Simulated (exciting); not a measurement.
## SiRu: single point with PBE

Crystal: SiRu.

```xyz
2
Lattice="2.9161 0.0000 0.0000 0.0000 2.9161 0.0000 0.0000 0.0000 2.9161" Properties=species:S:1:pos:R:3 pbc="T T T"
Ru    0.0000    0.0000    0.0000
Si    1.4581    1.4581    1.4581
```

The cell comes from a database or a generator and needn't be the stable form of this composition.

```yaml
Program: exciting sodium
Task: single point
Functional: PBE
Potentials_or_basis: all-electron LAPW+lo, shipped species files, valence relativity iora*
rgkmax: 7.8
k_mesh: 9 × 9 × 9
Occupations: fermi-dirac, width 0.05 eV
Spin: no spin polarisation
```

```json
{
  "Band gap on the k mesh": "none (metal or under the smearing width)",
  "All electrons inside the program's atomic spheres": "Ru 42.23; Si 11.78 (radii Ru 2.3, Si 2.0 bohr)"
}
```

Levels at points of the mesh, in eV from the Fermi level:
```csv
k point,band 7,band 8,band 9,band 10,band 11,band 12,band 13,band 14
"(0.00, 0.00, 0.00)",-5.21,-0.98,-0.98,-0.98,2.59,2.59,2.59,9.42
```

Wall time 37 s on 1 thread of Arm Neoverse V1 (shared host), peak memory 0.12 GiB.

Caveat: the log's total energy holds no entropy term; the free energy is that total less TS from the occupations.
